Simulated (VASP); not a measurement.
The system is SiF4.

```
Si F
1.0
    -2.70500    2.70500    2.70500
     2.70500   -2.70500    2.70500
     5.41000    5.41000    0.00000
Si F
2 8
Direct
  0.92409 0.00073 0.97638
  0.42409 0.50073 0.47638
  0.19098 0.17182 0.17791
  0.69098 0.67182 0.67791
  0.67498 0.99982 0.00591
  0.17498 0.49982 0.50591
  0.69098 0.67182 0.33391
  0.19098 0.17182 0.83391
  0.01898 0.65582 0.00591
  0.51898 0.15582 0.50591
```

The cell isn't the ideal one: atoms moved 0.5 Å in one direction.

Base run:

```yaml
Program: VASP 6.6.1
Functional: PW91
Potentials_or_basis: VASP PAW PBE potentials, release 64 (Si, F)
Cutoff: 520 eV
k_mesh: 5 × 5 × 3
Occupations: fermi-dirac, width 0.05 eV
Spin: no spin polarisation
```

Its results: band gap on the k mesh 4.62 eV; pressure 20.2 GPa; largest force 47.567 eV/Å.

The run is repeated on the same cell with these changes: functional from PW91 to RPBE. What comes out?

Band gap on the k mesh 4.72 eV; pressure 22.6 GPa; largest force 48.123 eV/Å.

RPBE binds less tightly than PW91, so the same cell stands under more pressure.

Caveats: the PAW data sets were made with another functional, which shifts forces and pressure a little.

Wall-clock times with 10 atoms in the input: PW91 band structure, 5.6 min; RPBE band structure, 7.9 min. They ran on one MPI rank of Intel Xeon Platinum 8488C (Sapphire Rapids). Launch command: `mpirun -np 1 vasp_std > vasp.out`. The times give a sense of scale, and aren't a controlled comparison. The hosts were shared, so the times are rough.
